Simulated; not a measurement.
# Structure relaxation of CsHg

All numbers below come from an electronic-structure code, DFT PBE, scalar-relativistic, plane waves, PAW. Cutoff 420 eV, Γ-centred k mesh, Gaussian smearing, no spin polarisation in the final step.

The start is a database structure of CsHg, space group P-1 (No. 2).

```
CELL_PARAMETERS angstrom
7.25899 0.00000 0.00000
-0.22931 7.59833 0.00000
-1.81210 -2.40769 7.07529
ATOMIC_POSITIONS crystal
Cs 0.75721 0.34052 0.55139
Cs 0.24279 0.65948 0.44861
Cs 0.31213 0.21193 0.86098
Cs 0.68787 0.78807 0.13902
Hg 0.81114 0.89539 0.71290
Hg 0.18886 0.10461 0.28710
Hg 0.13512 0.75270 0.94632
Hg 0.86488 0.24730 0.05368
```

Steps on the 6×6×6 mesh (8 atoms). 4 of 6 steps are shown, and the free energy counts from the last. Trial steps that were taken back and renewals of the plane-wave basis can be among the rows.

```tsv
step	ΔF (meV/atom)	V (Å³/atom)	P (GPa)	largest force component (eV/Å)
1	6.7	48.78	0.58	0.091
2	3.9	49.61	0.42	0.058
3	0.4	52.24	0.05	0.016
6	0.0	52.81	-0.01	0.005
```

A final relaxation ran on a 6×6×6 mesh. The relaxed crystal, P-1 (No. 2):

Space group P-1 (No. 2). a = 7.517 Å, b = 7.816 Å, c = 7.843 Å, α = 107.83°, β = 103.93°, γ = 92.29°
```csv
atom,site,symmetry,x,y,z
Cs,2i,1,0.7610,0.3421,0.5563
Cs,2i,1,0.3103,0.2111,0.8711
Hg,2i,1,0.8190,0.8950,0.7066
Hg,2i,1,0.1379,0.7557,0.9471
```

For CsHg, the volume per atom is 52.81 Å³, the density is 5.24 g/cm³ and the energy over the elements is -0.25 eV/atom. The gap on the 6×6×6 mesh is 0 eV (a metal).

The zero of energy is the elements' standard structures at the same level; no fitted shifts are applied.

The final run used a 6×6×6 mesh on its 8-atom cell and 0.10 eV smearing. For metals, differences of a few meV/atom aren't resolved. Spin–orbit coupling is left out.

Symmetry constrained the relaxation, so the result can be a saddle point.

Cost: 3 runs of about 19 core-minutes in all, on Intel Xeon 6975P-C (Granite Rapids) (shared hosts).